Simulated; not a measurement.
How much do the gradients of AlSeBr7 depend on the method?

Cell: a COD entry, its atoms then relaxed with PBE in this cell.

Space group Pc (No. 7); a = 6.7070, b = 6.6390, c = 14.2800 Å, β = 101.21°.

```csv
site,Wyckoff,site symmetry,x,y,z
Al,2a,1,0.6990,0.0009,0.8368
Se,2a,1,0.9964,0.5963,0.9967
Br5,2a,1,0.2616,0.4014,0.9550
Br7,2a,1,0.4786,0.8523,0.7094
Br9,2a,1,0.6655,0.3473,0.8278
Br11,2a,1,0.8799,0.3858,0.1077
Br13,2a,1,0.6304,0.8801,0.9807
Br15,2a,1,0.1967,0.8248,0.1044
Br17,2a,1,0.0273,0.8929,0.8316
```

One atom of each set is listed.

First run. Method: Kohn–Sham DFT, PBE, plane waves and PAW, scalar-relativistic, 420 eV cutoff, Γ-centred 4×4×2 k-points, Fermi–Dirac smearing 0.02 eV.

```
site  V_zz (10²¹ V/m²)     η
  Al             -0.43  0.91
  Se            -17.13  0.29
 Br5              76.8  0.02
 Br7              25.4  0.72
 Br9              27.9  0.16
Br11              77.9  0.04
Br13              23.5  1.00
Br15              86.6  0.00
Br17              23.4  0.81
```

Second run. The same atoms and settings, except that the functional is r2SCAN and the cutoff is 500 eV.

Question: Given the first result, estimate the second.

Answer: 

```
site    V_zz     η  change of V_zz
  Al   -0.43  0.95            0.00
  Se  -18.75  0.29           -1.62
 Br5    79.4  0.02           +2.63
 Br7    24.9  0.68           -0.53
 Br9    27.0  0.16           -0.91
Br11    80.5  0.04           +2.59
Br13    22.9  0.95           -0.62
Br15    89.7  0.01           +3.04
Br17    22.8  0.78           -0.57
```

The largest change of V_zz is on Br15, from 86.6 to 89.7. In per cent, |V_zz| changes by +9 on Se, -3 to +4 on Br (all sites that start above 0.5).

For the second run: The largest force is 0.4 eV/Å, so the atoms aren't at the calculated equilibrium and relaxing them would move these values. With these PAW files V_zz is typically within 2 to 3 % of all-electron values, but misses above 10 % occur on Al.

Run times: of two timed runs behind this (inputs of 18 atoms), the shorter needed 3.7 min of wall time and the longer 7 min, on one thread of Arm Neoverse V2. Launch command: `dft run input.yaml --threads 1 --pin off --max-ram 3072MiB --backend cpu --events-out ev --progress --plain --runs-dir out`. The hosts were shared with other jobs. The program was a development build.
